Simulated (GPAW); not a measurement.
Runs of GPAW 26.7.0 on ZnS (Wurtzite-2H). Symmetry: P6_3mc, No. 186, hexagonal system. Conventional cell: a = 3.811 Å, b = 3.811 Å, c = 6.234 Å, α = 90.00°, β = 90.00°, γ = 120.00°. Zn (site symmetry 3m) has 4 S at 2.31 to 2.40 Å as nearest neighbours. Around S (site symmetry 3m) lie 4 Zn at 2.31 to 2.40 Å. 

```tsv
task	level	potentials or basis	cell	k mesh	cutoff (eV)	data set	older calculator (legacy_gpaw)	band path	band points	optimizer	gap on the mesh (eV)	pressure (GPa)	relaxed volume (Å³/atom)	largest force (eV/Å)
band structure	optB88-vdW	GPAW PAW data sets (gpaw-data 1.2.1), pw	as given	6 × 6 × 3	600	-	yes	GMKGALHA,LM,KH	80	-	2.25	-	-	0.34
relaxation of cell and atoms	TASK	GPAW PAW data sets (gpaw-data 1.2.1), pw	relaxed	6 × 6 × 3	600	-	-	-	-	LBFGS	3.58	0.0	21.17	0.01
relaxation of cell and atoms	r2SCAN+D3(BJ)	GPAW PAW data sets (gpaw-data 1.2.1), pw	relaxed	6 × 6 × 3	600	-	-	-	-	BFGS	2.90	0.1	(a)	0.01
band structure	SOGGA	PAW data sets generated in the run's folder for this functional, pw	as given	6 × 6 × 3	600	-	-	GMKGALHA,LM,KH	100	-	2.09	-1.5	-	0.31
one-shot levels of the hybrid HSE06	LDA	the program's PAW data sets (release 1.2.1) made for this functional, pw	as given	5 × 5 × 3	500	-	-	-	-	-	1.99	-4.4	-	0.29
band structure	AM05	PAW data sets generated in the run's folder for this functional, pw	as given	6 × 6 × 3	600	-	-	GMKGALHA,LM,KH	100	-	(b)	-0.6	-	0.31
```

Alike in all rows: no spin polarisation; smearing fermi-dirac 0.05 eV.

Task: Estimate the missing entries.

Result: (a) 19.14; (b) 2.23.

Caveats: the PAW data sets were made with another functional, which shifts forces and pressure a little (some runs); the real-space grid changes only in steps as the cell moves (some runs); the cutoff is short for stress and forces, so pressures can be off by a GPa or more (some runs); energy and the plain gap are those of the semilocal run (some runs); the hybrids' values are one shot on its orbitals and mesh (some runs).

Runs at the PBE level aren't shown here.

Time and hardware: 6 timed runs behind this (inputs of 4 atoms) took 2.1 to 17 min of wall time each (median 6.5 min), on one thread of various AMD EPYC, Arm Neoverse and Intel Xeon processors. Among them: optB88-vdW band structure, 2.1 min; AM05 band structure, 2.5 min; SOGGA band structure, 2.5 min; TASK cell relaxation, 11 min; r2SCAN+D3(BJ) cell relaxation, 15 min. The times give a sense of scale, and aren't a controlled comparison. The hosts were shared with other jobs.
